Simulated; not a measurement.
**2 trial structures of CsO3I**

2 cells of CsO3I were relaxed with r2SCAN. Calculated for a static, non-magnetic cell.

- database Pm-3m (5 atoms): space group Pm-3m (No. 221), cubic; a = 4.519 Å in the conventional setting, 18.45 Å³ an atom. Cs is surrounded by 6 O at 2.26 Å; I is surrounded by 12 O at 3.20 Å; O is surrounded by 2 Cs at 2.26 Å and 4 I at 3.20 Å.
- published R3m (5 atoms): space group R3m (No. 160), trigonal; a = 6.629 Å, c = 8.121 Å in the conventional setting, 20.60 Å³ an atom. Cs is surrounded by 12 O at 3.22–3.47 Å; I is surrounded by 3 O at 1.81 Å; O is surrounded by 1 I at 1.81 Å and 4 Cs at 3.22–3.47 Å.

Energies are counted from the lowest cell, each relaxed with the functional named (k spacing about 0.3 1/Å); gaps are on the r2SCAN cells (d direct, i indirect).
```json
{"structure": "database Pm-3m (5 atoms)", "space group": "Pm-3m", "volume (Å³/atom)": "18.45", "E, r2SCAN (meV/atom)": "2145", "E, PBE (meV/atom)": "1927", "gap, PBE (eV)": "none (overlap 0.60)", "gap, r2SCAN (eV)": "none (overlap 0.55)"}
{"structure": "published R3m (5 atoms)", "space group": "R3m", "volume (Å³/atom)": "20.60", "E, r2SCAN (meV/atom)": "0", "E, PBE (meV/atom)": "0", "gap, PBE (eV)": "3.16 d (T)", "gap, r2SCAN (eV)": "3.50 d (T)"}
```

Among these cells the lowest with r2SCAN is published R3m (5 atoms), 2145 meV an atom below the next, database Pm-3m (5 atoms). Other structures, not computed here, could lie lower. PBE agrees on the lowest cell.

Spin-orbit coupling is left out, which matters wherever the heavy atoms make up the band edges.

Overlapping bands make a metal at that level, for which these meshes are coarse; small forces, stresses and energy differences are uncertain.

Wall times with 5 atoms in the input, where recorded: PBE band structure, 2.4 s; r2SCAN single point, 3.7 s; PBE relaxation, 6.8 s; r2SCAN relaxation, 8.5 s. They ran on 2 threads of AMD EPYC 7R13 (Zen 3). Launch command: `dft run input.yaml --threads 2 --pin off --max-ram 20275MiB --backend cpu --events-out ev --progress --plain --runs-dir out`. The times give a sense of scale, and aren't a controlled comparison. The hosts were shared, so the times are rough. The program was a development build.
